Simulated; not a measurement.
## YTl: strain energy, fitted

YTl, Pm-3m, a = 3.736 Å. The structure is a COD entry; whether it is the stable form wasn't checked. The program: PBEsol, PAW, 420 eV, Γ-centred 14×14×14 mesh on 2 atoms, Gaussian smearing 0.10 eV; no spin polarisation. Series: strain along c alone, the other axes held, atoms fixed by symmetry; x is the strain in per cent. y is the free energy over the unstrained cell, V0 = 26.069 Å³/atom.

```
x (%) y (meV/atom)
 -6.0         24.61
 -4.0             ?
 -2.0          2.22
  0.0          0.00
  2.0          2.38
  4.0          8.58
  6.0         18.21
```

Fit y = c2 x² + c3 x³ to the other rows, turn c2 into a modulus, and predict the missing energy.

Least squares on the rows shown. y = 0.59456 x² − 0.014772 x³. In eV per unit strain² c2 is 5.946; this is C33 with relaxed ions (E = ½ C33 V0 ε²): 2 × 5.946 × 160.2 / (26.069) = 73 GPa. The unstrained cell keeps some stress along the strain, worth a slope of 0.12 meV/atom per %, which the form leaves out. At x = -4.0 the fit asked for gives 10.46 meV/atom. The run gave 10.12 meV/atom, so the fit is 0.34 meV/atom too high, 1.4 % of the span of the series, against an rms of 0.14 meV/atom on the fitted rows. With a term in x⁴ added, a fit to the same known rows predicts 10.42 meV/atom, no real gain.

Spin–orbit coupling is left out, which can shift energies with elements as heavy as these.

Cost: 7 runs of about 1.6 core-minutes in all, on Arm Neoverse V1 (shared hosts).